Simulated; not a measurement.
LaSe under compression and expansion

```cif
data_structure
_symmetry_space_group_name_H-M 'P 1'
_symmetry_Int_Tables_number 1
_cell_length_a 4.3154
_cell_length_b 4.3154
_cell_length_c 4.3154
_cell_angle_alpha 60.000
_cell_angle_beta 60.000
_cell_angle_gamma 60.000
_cell_volume 56.83
loop_
_atom_site_label
_atom_site_type_symbol
_atom_site_fract_x
_atom_site_fract_y
_atom_site_fract_z
_atom_site_occupancy
La1 La 0.00000 0.00000 0.00000 1
Se1 Se 0.50000 0.50000 0.50000 1
```

The runs use the primitive cell with vectors (0.000, 3.051, 3.051), (3.051, 0.000, 3.051), (3.051, 3.051, 0.000) Å, to which the k mesh refers.

Structure from Materials Project entry mp-1161 (possibly hypothetical), not relaxed further.

Spin–orbit coupling is left out, though it moves levels of the heavy atoms by tenths of an eV or more.

All numbers are computed: DFT, r2SCAN, all-electron LAPW, scalar-relativistic; DFT, r2SCAN, PAW with the program's default frozen-core files, scalar-relativistic.

For LAPW: a Γ-centred 12×12×12 k mesh, Fermi–Dirac smearing of 0.08 eV, basis error target 0.5 meV/atom, no spin polarisation. PAW takes a cutoff of 500 eV at this cell (files made with PBE, cores remade for this functional). The runs share mesh, smearing and spin set-up. Plane-wave (PAW) pressures include the program's estimate of the Pulay term.

The cell above is scaled evenly, with fractional coordinates and shape held.

```tsv
V/V(cell)	V (Å³/atom)	P, LAPW (GPa)	P, PAW (GPa)
0.9405	26.722	5.34	5.31
0.9800	27.845	1.73	1.72
1.0000	28.413	0.19	0.17
1.0200	28.981	-1.20	-1.21
1.0600	30.118	?	?
```

Q: Fill in the row V/V(cell) = 1.0600.

A: P, LAPW (GPa) = -3.55, P, PAW (GPa) = -3.56.

Q: What do Birch–Murnaghan fits to the pressures give?

A: LAPW: V0 = 28.49 Å³/atom, B0 = 72 GPa, B0′ = 4.5; PAW: V0 = 28.48 Å³/atom, B0 = 72 GPa, B0′ = 4.5.

PAW's V0 lies -0.02 % from the all-electron value and its B0 -0.1 %. Symmetry fixes shape and coordinates here, so this is the relaxed modulus.

Run times: 10 timed runs behind this (inputs of 2 atoms) took 14 to 37 s of wall time each (median 27 s), on one thread (processor not recorded). The program was a development build.
